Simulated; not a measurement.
Crystal: Eu2CuO4.

```xyz
7
Lattice="-1.9445 1.9445 6.0050 1.9445 -1.9445 6.0050 1.9445 1.9445 -6.0050" Properties=species:S:1:pos:R:3 pbc="T T T"
Eu    0.0000    0.0000    4.2305
Eu    0.0000    0.0000    7.7795
Cu    0.0000    0.0000    0.0000
O     1.9445    0.0000    0.0000
O     0.0000    1.9445    0.0000
O     1.9445    0.0000    3.0025
O     0.0000    1.9445    3.0025
```

The cell comes from a database or a generator and needn't be the stable form of this composition.

```yaml
Program: an electronic-structure code
Task: single point
Functional: PBE
Potentials_or_basis: built-in PAW
Cutoff: "420 eV (not typed: the program's choice for these potentials)"
k_mesh: 10 × 10 × 10
Occupations: fermi-dirac, width 0.05 eV
Spin: collinear spin, ferromagnetic start
Starting_moments: "[7.0, 7.0, 0.6, 0.0, 0.0, 0.0, 0.0] μB"
```

On this cell: pressure 2.6 GPa; largest force 0.032 eV/Å; net moment 11.90 μB per cell; site moments Eu +5.97; Cu -0.02; O -0.08, -0.17 μB; band gap on the k mesh none (metal or under the smearing width).

The same run follows on a disturbed copy (atoms moved at random, drawn with an rms of 0.05 Å):

```
CELL_PARAMETERS angstrom
-1.94445 1.94445 6.00501
1.94445 -1.94445 6.00501
1.94445 1.94445 -6.00501
ATOMIC_POSITIONS crystal
Eu 0.35073 0.35755 0.00393
Eu 0.64579 0.65536 0.00266
Cu 0.00731 0.99653 0.00142
O 0.01463 0.49758 0.51057
O 0.50318 0.00247 0.50573
O 0.25154 0.75066 0.50568
O 0.75387 0.25051 0.49981
```

Task: What does the disturbed cell give?

Result: The energy (extrapolated to zero smearing) moves by +3.0 meV/atom; pressure 2.9 GPa; largest force 0.367 eV/Å; net moment 11.90 μB per cell; site moments Eu +5.96, +5.95; Cu -0.02; O -0.08, -0.17 μB; band gap on the k mesh none (metal or under the smearing width).

Forces in eV/Å, atoms in the order of the input:
```
Eu  -0.155  0.131  0.125
Eu  -0.220  0.226 -0.188
Cu   0.185 -0.177 -0.029
O    0.038 -0.163 -0.012
O   -0.085  0.204  0.019
O    0.015 -0.167  0.190
O    0.222 -0.055 -0.106
```

Stress tensor (GPa, compression positive):
```
 2.94 -0.03  0.15
-0.03  3.95 -0.13
 0.15 -0.13  1.94
```

Caveats: spin-orbit coupling is left out, which moves the levels of the heavy elements; without U or exact exchange the f levels are misplaced, which can close gaps and shift moments and volumes.

Timing: of two timed runs behind this (PBE single point; inputs of 7 atoms), the shorter needed 54 s of wall time and the longer 11 min, on 4 threads of Arm Neoverse V1. Launch command: `dft run input.yaml --threads 4 --pin off --max-ram 10240MiB --backend cpu --events-out ev --progress --plain --runs-dir out`. The hosts were shared with other jobs. The program was a development build.
